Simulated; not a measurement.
## SrHg: pressure against volume per atom

Periodic Kohn-Sham DFT of a crystal at fixed atoms; pressure and stress are positive in compression; the energy is the free energy less that of spherical unpolarised free atoms; site moments are those in the method's own spheres, positive along +z. The results are calculated, by an electronic-structure code.

Cell of the first row (space group Pm-3m, No. 221):
```
cell vectors (Å)
   3.8749     0.0000     0.0000
   0.0000     3.8749     0.0000
   0.0000     0.0000     3.8749
atoms (fractions of the cell vectors)
Sr  0.50000  0.50000  0.50000
Hg  0.00000  0.00000  0.00000
```

Settings of every row: method frozen-core PAW; functional PBE; relativity scalar; k mesh 8x8x8; filling fermi-dirac; smearing width 0.08 eV; wave cutoff 420 eV; paw set soft_2.

Atom start moment: 0 on all atoms.

Limits: no spin-orbit coupling on heavy atoms.

```csv
row,volume per atom (Å³),pressure (GPa)
1,29.092,3.711
2,30.004,2.419
3,30.932,1.314
4,31.86,0.383
5,32.788,?
```

Question: what pressure should row 5 give?

Worked fit of pressure. Take u = (V_r/V)^(2/3) − 1 with V_r = 30.468 Å³ an atom, which is twice the finite (Eulerian) strain; such expansions in the strain, on which the Birch-Murnaghan equation of state is built, carry the rest volume and the bulk modulus. The shown rows have u = 0.03129, 0.01028, -0.01003, -0.02934. Least squares give pressure = 1.8427 + 54.549 × u + 164.31 × u² GPa; a straight line predicts inner rows, each left out in turn, worse (root mean square 0.096 against 0.0042 GPa). The rows lie off it by 0.001, -0.002, 0.002, -0.001. The withheld row has u = -0.04775, so the fit gives 1.8427 + 54.549 × (-0.04775) + 164.31 × (-0.04775)² = -0.387 GPa.

The calculation gave -0.399 GPa. The fit lies 0.012 GPa (3 % of the value, 0.29 % of the column's range) above it; its largest miss of a shown row is 0.002 GPa. This row lies beyond the range of the fit.

Timing: 5 timed runs behind this (inputs of 2 atoms) took 3 to 10 s of wall time each (median 3 s), on one thread (processor not recorded). The program was a development build.
